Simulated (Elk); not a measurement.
Au: equation of state with PBE

Crystal: Au.

```
CELL_PARAMETERS angstrom
0.00000 2.03500 2.03500
2.03500 0.00000 2.03500
2.03500 2.03500 0.00000
ATOMIC_POSITIONS crystal
Au 0.00000 0.00000 0.00000
```

```json
{"Program": "Elk 11.2.3 (patched build)", "Task": "equation of state", "Functional": "PBE", "Potentials or basis": "APW+lo converged", "rgkmax": "10", "k mesh": "11 × 11 × 11", "Occupations": "fermi-dirac, width 0.05 eV", "Spin": "no spin polarisation", "Muffin-tin radii": "Au 2.55 bohr", "gmaxvr": "20", "lmaxapw": "10", "lmaxo": "8", "nrmtscf": "1.5", "nxlo": "2", "lorbcnd": "yes", "nempty": "8", "epspot": "1e-06", "epsengy": "1e-05", "maxscl": "120", "tforce": "yes"}
```

```json
{"Equilibrium volume": "17.95 Å³/atom (rough: see the caveat)", "Bulk modulus": "144 GPa (rough)"}
```

Energy against volume, from the lowest point:
```tsv
volume (Å³/atom)	energy (meV/atom)
15.843	145.50
16.181	97.99
16.518	61.35
16.855	34.24
17.192	15.64
17.529	4.49
17.866	0.00
```

All runs of the series together: 80 s on 4 threads of Arm Neoverse V2, with other jobs on the host.

Caveat: the minimum lies near or beyond the end of the volumes run. Spin-orbit coupling is left out, which matters for the levels of Au.
